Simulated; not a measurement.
## What moves the pressure of YSe?

```xyz
2
Lattice="0.0000 2.8750 2.8750 2.8750 0.0000 2.8750 2.8750 2.8750 0.0000" Properties=species:S:1:pos:R:3 pbc="T T T"
Y     0.0000    0.0000    0.0000
Se    2.8750    2.8750    2.8750
```

Atoms are numbered in the order listed.

Conventional cell: a = 5.750 Å, b = 5.750 Å, c = 5.750 Å, α = 90.00°, β = 90.00°, γ = 90.00°. Y (atom 1) has 6 Se at 2.88 Å as nearest neighbours. Around Se (atom 2) lie 6 Y at 2.88 Å.

The cell is COD entry 1527462, as deposited and not checked against the literature; nothing was relaxed.

Spin polarisation is left out, and whether a magnetic state lies lower isn't shown here.

All numbers below come from an electronic-structure code, DFT, PBE, all-electron LAPW, scalar-relativistic.

Numerical set-up: a Γ-centred 7×7×7 k mesh, Fermi–Dirac smearing of 0.03 eV, basis error target 0.25 meV/atom, no spin polarisation.

In this reference run the pressure is 0.9 GPa (positive in compression). Each change below is made alone, on the same k mesh, with fractional coordinates held unless an atom is moved; x, y and z are the Cartesian axes.

(1) One change shifts the pressure by +0.6 GPa. Which?
A. equal xy, yz and zx engineering shear strains of -3 %
B. functional r2scan
C. functional pbesol
D. no relativity
E. volume scaled by 1.03
F. volume scaled by 0.97

Results:

(1) D. The others give: functional pbesol, -3.4 GPa; equal xy, yz and zx engineering shear strains of -3 %, 0.0 GPa; functional r2scan, -0.4 GPa; volume scaled by 1.03, -2.3 GPa; volume scaled by 0.97, +2.7 GPa.

Run times: 7 timed runs behind this (inputs of 2 atoms) took 6.7 to 24 s of wall time each (median 12 s), on one thread of Arm Neoverse V1 (where recorded). Launch command of the longest: `dft run input.yaml --threads 1 --pin off --max-ram 2048MiB --backend cpu --events-out ev --progress --plain --runs-dir out`. Some hosts were shared with other jobs. The program was a development build.
